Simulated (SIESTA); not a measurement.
HgS under changes of volume

One of the cells (25.047 Å³/atom); the others are scaled copies at fixed shape and fractional positions:

```
CELL_PARAMETERS angstrom
0.00000 2.92585 2.92585
2.92585 0.00000 2.92585
2.92585 2.92585 0.00000
ATOMIC_POSITIONS crystal
Hg 0.00000 0.00000 0.00000
S 0.75000 0.75000 0.75000
```

Measurements of this composition are mostly on another form, of space group No. 152.

```yaml
Program: SIESTA 5.4.2
Functional: PBE
Potentials_or_basis: PseudoDojo 0.4 standard (PBE files, fully relativistic)
Basis: DZP (energy shift 0.003 Ry; two zetas on semicore shells)
Grid_cutoff: 800 Ry
Energy_shift: 0.003 Ry
k_mesh: 6 × 6 × 6
Occupations: fermi-dirac, width 0.05 eV
Spin: non-collinear spin, zero start, spin-orbit coupling
Starting_moments: "[[0.0, 0.0, 0.0], [0.0, 0.0, 0.0]] μB"
```

```csv
volume (Å³/atom),energy over the lowest point (meV/atom),pressure (GPa)
23.544,87.78,9.8
24.045,60.15,7.9
24.546,38.41,6.1
25.047,?,?
25.548,10.49,3.0
26.049,3.26,1.6
26.550,0.00,0.5
```

What does the run at 25.047 Å³/atom give?

Energy over the lowest point 22.11 meV/atom; pressure 4.4 GPa.

Worked out: A Birch-Murnaghan fit of order 3 (a polynomial in V^(-2/3)) to the other rows has its minimum at 26.76 Å³/atom, just outside them, with B0 = V·E''(V) = 58 GPa and B' = 4.4. It gives 22.04 meV/atom at 25.047 Å³/atom, against the run's 22.11, and -dE/dV = 4.4 GPa, against 4.4.

Energies are extrapolated to zero smearing.

Caveats: short orbitals over semicore shells can move pressures by several GPa; the basis of atomic orbitals isn't converged, which shifts pressures, moduli and gaps.

Timing: 7 timed runs behind this (PBE single point with spin-orbit coupling; inputs of 2 atoms) took 41 to 49 s of wall time each (median 44 s), on one thread of Arm Neoverse V1. Launch command of the longest: `siesta < HgS.fdf > HgS.out 2>&1`. The hosts were shared with other jobs.
